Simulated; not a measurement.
RbAu (Pm-3m) under strain

RbAu (Pm-3m) from a database structure, relaxed with r2SCAN in a PAW code. Space group Pm-3m (No. 221), cubic; conventional cell a = 4.100 Å, 34.45 Å³ an atom. Rb is surrounded by 8 Au at 3.55 Å; Au is surrounded by 8 Rb at 3.55 Å.

The axes x, y and z are those of this cell:
```
Rb Au
1.0
     4.09970    0.00000    0.00000
     0.00000    4.09970    0.00000
     0.00000    0.00000    4.09970
Rb Au
1 1
Direct
  0.50000 0.50000 0.50000
  0.00000 0.00000 0.00000
```

Unstrained: With r2SCAN the valence top lies at R and the conduction bottom at X, 0.536 eV higher; the smallest vertical gap, at R, is 1.919 eV. The HSE06 gap is indirect, 0.339 eV (R to X), below the direct gap of 1.831 eV at R. Meshes: r2SCAN 6×6×6, HSE06 4×4×4. Strains are changes of length per length. After each strain the atoms were relaxed again with r2SCAN in this cell and within any symmetry left, so distortions that break it or need a larger cell weren't tested; points keep the names that they have in the unstrained zone. (Simulation; spin polarisation is off.)

Changes of the least gap in eV (an overlap counts as a negative gap):

| strain | volume change (%) | space group | r2SCAN | HSE06 | energy rise, r2SCAN (meV/atom) |
| --- | --- | --- | --- | --- | --- |
| uniaxial +4.07 % along x | +4.1 | P4/mmm | +0.015 | +0.027 | 4.5 |
| uniaxial -2.84 % along y | -2.8 | P4/mmm | -0.108 | -0.115 | 2.3 |
| uniaxial +4.47 % along z | +4.5 | P4/mmm | +0.014 | +0.028 | 5.4 |
| isotropic -2.56 % on every length | -7.5 | Pm-3m | -0.208 | -0.241 | 11.2 |

Uniaxial +4.07 % along x, other directions held. HSE06: the gap goes from 0.339 to 0.366 eV (+0.027 eV); the X points, equivalent before, split by 102 meV, and the conduction bottom lies at those like (1/2, 0, 0). Stress change with r2SCAN, compression positive: xx -1.01, yy -0.38, zz -0.38 GPa.

Uniaxial -2.84 % along y, other directions held. HSE06: the gap goes from 0.339 to 0.223 eV (-0.115 eV); the X points, equivalent before, split by 68 meV, and the conduction bottom lies at those like (0, 0, 1/2). Stress change with r2SCAN, compression positive: xx +0.35, yy +0.76, zz +0.35 GPa.

Uniaxial +4.47 % along z, other directions held. HSE06: the gap goes from 0.339 to 0.367 eV (+0.028 eV); the X points, equivalent before, split by 112 meV, and the conduction bottom lies at those like (0, 0, 1/2). Stress change with r2SCAN, compression positive: xx -0.41, yy -0.41, zz -1.10 GPa.

Isotropic -2.56 % on every length. HSE06: the gap goes from 0.339 to 0.097 eV (-0.241 eV); so small a gap is at the limit of these settings. Stress change with r2SCAN, compression positive: xx +1.51, yy +1.51, zz +1.51 GPa. For HSE06, dE_g/d ln V = 3.1 eV over this step.

No spin-orbit coupling is included; it can move band edges with weight on the heavy atoms by tenths of an eV.

The meshes of the hybrids are coarse, so their gaps aren't converged to the digits shown.

Wall-clock times with 2 atoms in the input: r2SCAN single point (5 runs), 1.2 to 2.1 s each; HSE06 single point (5 runs), 12 to 15 s each. They ran on 4 threads of Arm Neoverse V2. Launch command: `dft run input.yaml --threads 4 --pin off --max-ram 4608MiB --backend cpu --events-out ev --progress --plain --runs-dir out`. The times give a sense of scale, and aren't a controlled comparison. The hosts were shared with other jobs. The program was a development build.
